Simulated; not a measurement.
TePt: the effect of functional

TePt:

```
Pt Te
1.0
     2.00764    1.15911    6.74869
    -2.00764    1.15911    6.74869
     0.00000   -2.31823    6.74869
Pt Te
2 2
Direct
  0.12967 0.12967 0.12967
  0.87033 0.87033 0.87033
  0.40200 0.40200 0.40200
  0.59800 0.59800 0.59800
```

The cell isn't the ideal one: volume scaled by 1.04.

Alike in all runs:

- Program: an electronic-structure code
- Task: single point
- Potentials or basis: all-electron LAPW, scalar-relativistic
- Cutoff: 279 eV (chosen from the basis error)
- Basis error allowed: 0.002 eV/atom
- k mesh: 8 × 8 × 8
- Occupations: fermi-dirac, width 0.05 eV
- Spin: no spin polarisation

Problem. One run gave: pressure -4.9 GPa; largest force 0.36 eV/Å. Which functional did it use?
A. r2SCAN
B. LDA
C. PBEsol

Solution. C.

```csv
functional,pressure (GPa),largest force (eV/Å)
LDA,-7.3,0.52
PBEsol,-4.9,0.36
r2SCAN,-2.3,0.34
```

Run times: 3 timed runs behind this (inputs of 4 atoms) needed 37 to 49 s of wall time each, on 2 threads of Intel Xeon Platinum 8488C (Sapphire Rapids). The hosts were shared with other jobs. The program was a development build.
